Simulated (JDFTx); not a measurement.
# BaFeO3 (Pm-3m) in JDFTx: reference runs

Reference runs on BaFeO3: the cell as given.

Everything below comes from runs of JDFTx 1.7.0 (patched build). Logs are shortened: lines on timing, memory, paths and dates and some standing lists are left out, and cuts for length are marked. The log counts tension as positive stress, the text compression.

**1. Starting point**

The structure is cubic, space group Pm-3m (No. 221). Conventional cell: a = 4.020 Å, b = 4.020 Å, c = 4.020 Å, α = 90.00°, β = 90.00°, γ = 90.00°. Ba (site symmetry m-3m) is surrounded by 12 O at 2.84 Å. Fe (site symmetry m-3m) is surrounded by 6 O at 2.01 Å. O (site symmetry 4/mmm) has 2 Fe at 2.01 Å as nearest neighbours.

**2. Single point, PBEsol, collinear spin, ferromagnetic start**

Contents of BaFeO3.in:

```
lattice \
    7.5966990210     0.0000000000     0.0000000000 \
    0.0000000000     7.5966990210     0.0000000000 \
    0.0000000000     0.0000000000     7.5966990210
coords-type Lattice
ion Ba     0.0000000000     0.0000000000     0.0000000000 1
ion Fe     0.5000000000     0.5000000000     0.5000000000 1
ion O      0.5000000000     0.0000000000     0.5000000000 1
ion O      0.0000000000     0.5000000000     0.5000000000 1
ion O      0.5000000000     0.5000000000     0.0000000000 1

ion-species pseudo/Ba.upf
ion-species pseudo/Fe.upf
ion-species pseudo/O.upf
elec-cutoff 45 360
elec-ex-corr gga-PBEsol
kpoint-folding 7 7 7
elec-smearing Fermi 0.0018374661
elec-n-bands 32
spintype z-spin
initial-magnetic-moments Fe 3
elec-initial-magnetization 3 no
electronic-SCF nIterations 100 energyDiffThreshold 1e-09
electronic-minimize nIterations 30 energyDiffThreshold 1e-7
converge-empty-states yes
forces-output-coords Cartesian

dump-name run.$VAR
dump End Ecomponents EigStats BandEigs Kpoints Forces Stress ElecDensity Dtot
```

Potentials or basis: PseudoDojo-SR-PBEsol-0.4.1-standard with smoothed tails.

On the command line:

```sh
jdftx -c 1 -i BaFeO3.in -o BaFeO3.out
```

The program printed:

```text
*************** JDFTx 1.7.0 (patched build) ***************

Input parsed successfully to the following command list (including defaults):
[... the input with its defaults ...]

---------- Setting up symmetries ----------

Found 48 point-group symmetries of the bravais lattice
Found 48 space-group symmetries with basis
Applied RMS atom displacement 0 bohrs to make symmetries exact.

---------- Initializing the Grid ----------
R =
[       7.5967            0            0  ]
[            0       7.5967            0  ]
[            0            0       7.5967  ]
unit cell volume = 438.404
G =
[   0.827094          0          0  ]
[          0   0.827094          0  ]
[          0          0   0.827094  ]
Minimum fftbox size, Smin = [  68  68  68  ]
Chosen fftbox size, S = [  70  70  70  ]

---------- Initializing tighter grid for wavefunction operations ----------
R =
[       7.5967            0            0  ]
[            0       7.5967            0  ]
[            0            0       7.5967  ]
unit cell volume = 438.404
G =
[   0.827094          0          0  ]
[          0   0.827094          0  ]
[          0          0   0.827094  ]
Minimum fftbox size, Smin = [  48  48  48  ]
Chosen fftbox size, S = [  48  48  48  ]

---------- Exchange Correlation functional ----------
Initalized PBEsol GGA exchange.
Initalized PBEsol GGA correlation.

---------- Setting up pseudopotentials ----------
Width of ionic core gaussian charges (only for fluid interactions / plotting) set to 0

Reading pseudopotential file 'pseudo/Ba.upf':
  'Ba' pseudopotential, 'PBESOL' functional
  Generated using ONCVPSP code by D. R. Hamann
  10 valence electrons, 3 orbitals, 6 projectors, 1001 radial grid points, with lMax = 2
    5S    l: 0   occupation:  2.0   eigenvalue: -1.238581
    5P    l: 1   occupation:  6.0   eigenvalue: -0.688736
    6S    l: 0   occupation:  2.0   eigenvalue: -0.119319
  Core radius for overlap checks: 2.08 bohrs.

Reading pseudopotential file 'pseudo/Fe.upf':
  'Fe' pseudopotential, 'PBESOL' functional
  Generated using ONCVPSP code by D. R. Hamann
  16 valence electrons, 4 orbitals, 6 projectors, 1001 radial grid points, with lMax = 2
    3S    l: 0   occupation:  2.0   eigenvalue: -3.445850
    3P    l: 1   occupation:  6.0   eigenvalue: -2.202177
    3D    l: 2   occupation:  6.0   eigenvalue: -0.276701
    4S    l: 0   occupation:  2.0   eigenvalue: -0.195171
  Core radius for overlap checks: 1.56 bohrs.

Reading pseudopotential file 'pseudo/O.upf':
  'O' pseudopotential, 'PBESOL' functional
  Generated using ONCVPSP code by D. R. Hamann
  6 valence electrons, 2 orbitals, 5 projectors, 936 radial grid points, with lMax = 2
    2S    l: 0   occupation:  2.0   eigenvalue: -0.874950
    2P    l: 1   occupation:  4.0   eigenvalue: -0.329796
  Core radius for overlap checks: 1.39 bohrs.

Initialized 3 species with 5 total atoms.

Folded 1 k-points by 7x7x7 to 343 k-points.

---------- Setting up k-points, bands, fillings ----------
Reduced to 20 k-points under symmetry.
Computing the number of bands and number of electrons
Calculating initial fillings.
nElectrons:  44.000000   nBands: 32   nStates: 40

----- Setting up reduced wavefunction bases (one per k-point) -----
average nbasis = 6323.152 , ideal nbasis = 6321.025

---------- Setting up ewald sum ----------
Optimum gaussian width for ewald sums = 2.317608 bohr.
Real space sum over 729 unit cells with max indices [  4  4  4  ]
Reciprocal space sum over 2197 terms with max indices [  6  6  6  ]

---------- Allocating electronic variables ----------
Initializing wave functions:  linear combination of atomic orbitals
Note: number of bands (32) exceeds available atomic orbitals (27)
Ba pseudo-atom occupations:   s ( 2 2 )  p ( 6 )
Fe (M=3) pseudo-atom majority spin occupations:   s ( 1 0.5 )  p ( 3 )  d ( 5 )
Fe (M=3) pseudo-atom minority spin occupations:   s ( 1 0 )  p ( 3 )  d ( 2.5 )
O pseudo-atom occupations:   s ( 2 )  p ( 4 )
	FillingsUpdate:  mu: +0.843294637  nElectrons: 44.000000  magneticMoment: [ Abs: 0.36791  Tot: +0.36724 ]
LCAOMinimize: Iter:   0  F: -186.4834531424005206  |grad|_K:  1.704e-02  alpha:  1.000e+00
	FillingsUpdate:  mu: +0.843158332  nElectrons: 44.000000  magneticMoment: [ Abs: 0.33167  Tot: +0.32849 ]
LCAOMinimize: Iter:   1  F: -188.0293199299531182  |grad|_K:  1.434e-02  alpha:  1.340e-01  linmin: -8.006e-02  cgtest:  8.912e-01
LCAOMinimize: Encountered beta<0, resetting CG.
[... 68 lines of inner loops ...]
LCAOMinimize: 	Predicted alpha/alphaT>3.000000, increasing alphaT to 3.277944e-01.
	FillingsUpdate:  mu: +0.441233520  nElectrons: 44.000000  magneticMoment: [ Abs: 3.71891  Tot: +3.71443 ]
LCAOMinimize: Iter:  24  F: -195.4537961260954546  |grad|_K:  9.814e-07  alpha:  8.155e-01  linmin:  2.592e-04  cgtest:  2.971e-03
LCAOMinimize: Converged (|Delta F|<1.000000e-06 for 2 iters).

-------- Electronic minimization -----------
Will mix electronic density at each iteration.
	FillingsUpdate:  mu: +0.441233520  nElectrons: 44.000000  magneticMoment: [ Abs: 3.71891  Tot: +3.71443 ]
	FillingsUpdate:  mu: +0.430966043  nElectrons: 44.000000  magneticMoment: [ Abs: 3.71891  Tot: +3.71443 ]
SCF: Cycle:  0   F: -195.571929183026299   dF: -1.181e-01   |Residual|: 3.717e-01   |deigs|: 1.302e-01
	FillingsUpdate:  mu: +0.387953423  nElectrons: 44.000000  magneticMoment: [ Abs: 3.80719  Tot: +3.76244 ]
SCF: Cycle:  1   F: -195.637285976882993   dF: -6.536e-02   |Residual|: 1.848e-01   |deigs|: 4.277e-02
	FillingsUpdate:  mu: +0.365239103  nElectrons: 44.000000  magneticMoment: [ Abs: 3.96555  Tot: +3.87485 ]
SCF: Cycle:  2   F: -195.524810831447013   dF: +1.125e-01   |Residual|: 3.372e-01   |deigs|: 3.032e-02
	FillingsUpdate:  mu: +0.372039041  nElectrons: 44.000000  magneticMoment: [ Abs: 3.95053  Tot: +3.88937 ]
SCF: Cycle:  3   F: -195.687079922181141   dF: -1.623e-01   |Residual|: 4.775e-02   |deigs|: 1.820e-02
	FillingsUpdate:  mu: +0.371077779  nElectrons: 44.000000  magneticMoment: [ Abs: 3.95297  Tot: +3.88527 ]
SCF: Cycle:  4   F: -195.688479043664813   dF: -1.399e-03   |Residual|: 2.033e-02   |deigs|: 1.391e-03
	FillingsUpdate:  mu: +0.369059657  nElectrons: 44.000000  magneticMoment: [ Abs: 3.95739  Tot: +3.88394 ]
SCF: Cycle:  5   F: -195.689158966832508   dF: -6.799e-04   |Residual|: 1.025e-02   |deigs|: 2.201e-03
	FillingsUpdate:  mu: +0.368607138  nElectrons: 44.000000  magneticMoment: [ Abs: 3.95446  Tot: +3.88294 ]
SCF: Cycle:  6   F: -195.689226732811221   dF: -6.777e-05   |Residual|: 4.861e-03   |deigs|: 4.081e-04
	FillingsUpdate:  mu: +0.368698090  nElectrons: 44.000000  magneticMoment: [ Abs: 3.95241  Tot: +3.88216 ]
SCF: Cycle:  7   F: -195.689248792418908   dF: -2.206e-05   |Residual|: 9.568e-04   |deigs|: 2.391e-04
	FillingsUpdate:  mu: +0.368749999  nElectrons: 44.000000  magneticMoment: [ Abs: 3.95253  Tot: +3.88215 ]
SCF: Cycle:  8   F: -195.689249017369889   dF: -2.250e-07   |Residual|: 4.177e-04   |deigs|: 5.195e-05
	FillingsUpdate:  mu: +0.368759717  nElectrons: 44.000000  magneticMoment: [ Abs: 3.95246  Tot: +3.88231 ]
SCF: Cycle:  9   F: -195.689249087715922   dF: -7.035e-08   |Residual|: 1.767e-04   |deigs|: 1.962e-05
	FillingsUpdate:  mu: +0.368742756  nElectrons: 44.000000  magneticMoment: [ Abs: 3.95250  Tot: +3.88235 ]
SCF: Cycle: 10   F: -195.689249105438705   dF: -1.772e-08   |Residual|: 1.106e-04   |deigs|: 1.539e-05
	FillingsUpdate:  mu: +0.368734499  nElectrons: 44.000000  magneticMoment: [ Abs: 3.95247  Tot: +3.88232 ]
SCF: Cycle: 11   F: -195.689249117120625   dF: -1.168e-08   |Residual|: 6.288e-05   |deigs|: 8.512e-06
	FillingsUpdate:  mu: +0.368734097  nElectrons: 44.000000  magneticMoment: [ Abs: 3.95245  Tot: +3.88230 ]
SCF: Cycle: 12   F: -195.689249121852356   dF: -4.732e-09   |Residual|: 3.343e-05   |deigs|: 3.734e-06
	FillingsUpdate:  mu: +0.368734876  nElectrons: 44.000000  magneticMoment: [ Abs: 3.95244  Tot: +3.88229 ]
SCF: Cycle: 13   F: -195.689249123309537   dF: -1.457e-09   |Residual|: 8.934e-06   |deigs|: 3.902e-06
	FillingsUpdate:  mu: +0.368734277  nElectrons: 44.000000  magneticMoment: [ Abs: 3.95245  Tot: +3.88230 ]
SCF: Cycle: 14   F: -195.689249123377408   dF: -6.787e-11   |Residual|: 7.559e-06   |deigs|: 3.149e-06
	FillingsUpdate:  mu: +0.368734427  nElectrons: 44.000000  magneticMoment: [ Abs: 3.95245  Tot: +3.88230 ]
SCF: Cycle: 15   F: -195.689249123471257   dF: -9.385e-11   |Residual|: 2.319e-06   |deigs|: 3.020e-06
SCF: Converged (|Delta E|<1.000000e-09 for 2 iters).

Setting wave functions to eigenvectors of Hamiltonian
Converging empty states (this may take a while): |deigs|: 2.219e-05

# Stress tensor in Cartesian coordinates [Eh/a0^3]:
[  0.000400634            0            0  ]
[            0  0.000400634            0  ]
[            0            0  0.000400634  ]

# Ionic positions in lattice coordinates:
ion Ba   0.000000000000000   0.000000000000000   0.000000000000000 1
ion Fe   0.500000000000000   0.500000000000000   0.500000000000000 1
ion O   0.500000000000000   0.000000000000000   0.500000000000000 1
ion O   0.000000000000000   0.500000000000000   0.500000000000000 1
ion O   0.500000000000000   0.500000000000000   0.000000000000000 1

# Forces in Cartesian coordinates:
force Ba  -0.000000000000000  -0.000000000000000  -0.000000000000000 1
force Fe   0.000000000000000  -0.000000000000000  -0.000000000000000 1
force O   0.000000000000000   0.000000000000000   0.000000000000000 1
force O  -0.000000000000000  -0.000000000000000  -0.000000000000000 1
force O   0.000000000000000   0.000000000000000   0.000000000000000 1

# Energy components:
   Eewald =     -129.2610741371917413
       EH =       61.6895821672689522
     Eloc =     -184.0582429582455859
      Enl =      -11.0372212907693950
      Exc =      -36.5140543286893404
 Exc_core =        7.1938591757079084
       KE =       96.2980376212948670
-------------------------------------
     Etot =     -195.6891137506243297
       TS =        0.0001353728469373
-------------------------------------
        F =     -195.6892491234712566

IonicMinimize: Iter:   0  F: -195.689249123471257  |grad|_K:  1.428e-41
IonicMinimize: Converged (|grad|_K<1.000000e-04).

#--- Lowdin population analysis ---
# oxidation-state Ba +1.729
# magnetic-moments Ba +0.012
# oxidation-state Fe +1.465
# magnetic-moments Fe +3.177
# oxidation-state O -0.928 -0.928 -0.928
# magnetic-moments O +0.224 +0.224 +0.224

Dumping 'run.eigStats' ...
	eMin: -2.935016 at state 0 ( [ +0.000000 +0.000000 +0.000000 ] spin 1 )
	HOMO: +0.363820 at state 23 ( [ +0.000000 +0.000000 +0.428571 ] spin -1 )
	mu  : +0.368735
	LUMO: +0.371390 at state 5 ( [ +0.000000 +0.142857 +0.285714 ] spin 1 )
	eMax: +0.857991 at state 39 ( [ +0.428571 +0.428571 +0.428571 ] spin -1 )
	HOMO-LUMO gap: +0.007571
	Optical gap  : +0.016831 at state 21 ( [ +0.000000 +0.000000 +0.142857 ] spin -1 )
Done!
[note: the HOMO, LUMO and gaps printed at the end count levels as full or empty at half filling, so they show a gap where a level is partly filled]
```

Run time: 11 min. Hardware: 1 thread of Intel Xeon Platinum 8375C at 2.90GHz (Ice Lake), shared host; peak memory 0.49 GiB.

Results:

| Quantity | Value |
| --- | --- |
| Free energy | -5324.9757 eV |
| Pressure | -11.8 GPa |
| Band gap on the k mesh | none (metal or under the smearing width) |
| Net moment | 3.88 μB per cell |
| Absolute moment | 3.95 μB per cell |
| Site moments | Ba +0.01; Fe +3.18; O +0.22 μB |
| Loewdin charges | Ba +1.73; Fe +1.47; O -0.93 e |

Caveat: the atomic charges don't sum to the cell's charge; this release of the barium file is off; a cell with one magnetic atom can't hold antiferromagnetic order, which such compounds often take; semilocal functionals often make such compounds metallic where correlation or magnetic order opens a gap, which also shifts bond lengths.
